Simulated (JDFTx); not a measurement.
A run of JDFTx 1.7.0 (patched build) is set up as follows.

File TiNi.in:

```
lattice \
    5.6466266280     0.0000000000     0.0000000000 \
    0.0000000000     5.6466266280     0.0000000000 \
    0.0000000000     0.0000000000     5.6466266280
coords-type Lattice
ion Ni    -0.0188650000     0.0012600000    -0.0133620000 1
ion Ti     0.5018710000     0.4951510000     0.5095530000 1

ion-species pseudo/Ni.upf
ion-species pseudo/Ti.upf
elec-cutoff 49 392
elec-ex-corr gga-PBE
kpoint-folding 9 9 9
elec-smearing Fermi 0.0018374661
elec-n-bands 23
spintype z-spin
initial-magnetic-moments Ni 1 Ti 1
elec-initial-magnetization 2 no
electronic-SCF nIterations 100 energyDiffThreshold 1e-09
electronic-minimize nIterations 30 energyDiffThreshold 1e-7
converge-empty-states yes
forces-output-coords Cartesian

dump-name run.$VAR
dump End Ecomponents EigStats BandEigs Kpoints Forces Stress
```

Potentials or basis: PseudoDojo-SR-PBE-0.5-standard with smoothed tails.

Run with:

```sh
$ jdftx -c 1 -i TiNi.in -o TiNi.out
```

Problem. Predict the largest force.

Solution. 0.416 eV/Å.

Problem. Estimate the band gap on the k mesh.

Solution. None (metal or under the smearing width).

Problem. Estimate the absolute moment.

Solution. 0.00 μB per cell.

Stress tensor (GPa, compression positive):
```
 4.22 -0.03  0.12
-0.03  4.39 -0.03
 0.12 -0.03  4.18
```

Time and hardware: the PBE single point behind this (2 atoms in its input) needed 70 min (wall time) on one thread of Intel Xeon Platinum 8175M (Skylake/Cascade Lake). The host was shared with other jobs, which can slow a run.
